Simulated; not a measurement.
Relax this structure to zero stress and force, keeping its symmetry:

```cif
data_structure
_symmetry_space_group_name_H-M 'Pmma'
_symmetry_Int_Tables_number 51
_cell_length_a 4.5313
_cell_length_b 2.7950
_cell_length_c 4.8661
_cell_angle_alpha 90.000
_cell_angle_beta 90.000
_cell_angle_gamma 90.000
_cell_volume 61.63
loop_
_atom_site_label
_atom_site_type_symbol
_atom_site_symmetry_multiplicity
_atom_site_Wyckoff_symbol
_atom_site_fract_x
_atom_site_fract_y
_atom_site_fract_z
_atom_site_occupancy
Nb1 Nb 2 e 0.25000 0.00000 0.19457 1
Rh1 Rh 2 f 0.25000 0.50000 0.68610 1
```

Computed with an electronic-structure code, DFT PBEsol, scalar-relativistic, plane waves, PAW.

Cutoff 420 eV; k points 10×16×10 on the computed 4-atom cell (Γ-centred); Gaussian smearing, width 0.10 eV; no spin polarisation.

Q: What does it relax to?

A: The volume drops by 0.01 Å³/atom to 15.40 Å³/atom, and the energy falls by 0.3 meV/atom. Final structure:
```cif
data_structure
_symmetry_space_group_name_H-M 'Pmma'
_symmetry_Int_Tables_number 51
_cell_length_a 4.5170
_cell_length_b 2.8030
_cell_length_c 4.8643
_cell_angle_alpha 90.000
_cell_angle_beta 90.000
_cell_angle_gamma 90.000
_cell_volume 61.59
loop_
_atom_site_label
_atom_site_type_symbol
_atom_site_symmetry_multiplicity
_atom_site_Wyckoff_symbol
_atom_site_fract_x
_atom_site_fract_y
_atom_site_fract_z
_atom_site_occupancy
Nb1 Nb 2 e 0.25000 0.00000 0.19509 1
Rh1 Rh 2 f 0.25000 0.50000 0.68668 1
```

Course of the relaxation (steps run on the plane waves of an earlier cell, and the basis is chosen afresh near the end, so energy and pressure can step there; trial steps that raised the energy were taken back; energies are free energies):

```csv
step,E − E_final (meV/atom),largest force component (eV/Å),P (GPa),V (Å³/atom)
1,0.3,0.032,-0.20,15.41
2,0.2,0.047,0.38,15.38
3,0.0,0.002,-0.05,15.40
4,0.0,0.000,0.01,15.40
5,0.0,0.000,0.01,15.40
```

Run time: a run of the PBEsol cell relaxation behind this (4 atoms in its input) took 1.8 min of wall time on one thread of virtual AMD Turin (Zen 5), with a peak memory of 0.8 GiB. Launch command: `dft run input.yaml --threads 1 --pin off --max-ram 2560MiB --backend cpu --events-out ev --progress --plain --runs-dir out`. The host was shared with other jobs. The program was a development build.
